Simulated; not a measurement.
# Sc2CO under changes of volume

One of the cells (12.044 Å³/atom); the others are scaled copies at fixed shape and fractional positions:

```
CELL_PARAMETERS angstrom
1.62139 0.93611 5.29006
-1.62139 0.93611 5.29006
0.00000 -1.87222 5.29006
ATOMIC_POSITIONS crystal
Sc 0.75359 0.75359 0.75359
Sc 0.24641 0.24641 0.24641
O 0.00000 0.00000 0.00000
C 0.50000 0.50000 0.50000
```

The cell comes from a database or a generator and needn't be the stable form of this composition.

| Property | Result |
| --- | --- |
| Program | unnamed code |
| Functional | PBE |
| Potentials or basis | built-in PAW |
| Cutoff | 420 eV (not typed: the program's choice for these potentials) |
| k mesh | 10 × 10 × 10 |
| Occupations | fermi-dirac, width 0.05 eV |
| Spin | no spin polarisation |

```tsv
volume (Å³/atom)	energy over the lowest point (meV/atom)	pressure (GPa)	largest force (eV/Å)
11.321	?	?	?
11.562	12.46	8.1	0.279
11.803	3.39	4.1	0.144
12.044	0.00	0.5	0.019
12.285	1.76	-2.8	0.097
12.526	8.20	-5.7	0.205
12.767	18.82	-8.4	0.306
```

Q: What does the run at 11.321 Å³/atom give?

A: Energy over the lowest point 27.84 meV/atom; pressure 12.5 GPa; largest force 0.423 eV/Å.

Worked out: A Birch-Murnaghan fit of order 3 (a polynomial in V^(-2/3)) to the other rows has its minimum at 12.08 Å³/atom with B0 = V·E''(V) = 169 GPa and B' = 4.0 at fixed shape and positions, which overstates the stiffness. It gives 27.84 meV/atom at 11.321 Å³/atom, against the run's 27.84, and -dE/dV = 12.5 GPa, against 12.5.

Energies are extrapolated to zero smearing.

Timing: 7 timed runs behind this (PBE single point; inputs of 4 atoms) took 3.2 to 5 s of wall time each (median 4.1 s), on 2 threads of Intel Xeon at 2.7 GHz. Launch command: `dft run input.yaml --threads 2 --pin off --max-ram 5120MiB --backend cpu --events-out ev --progress --plain --runs-dir out`. The hosts were shared with other jobs. The program was a development build.
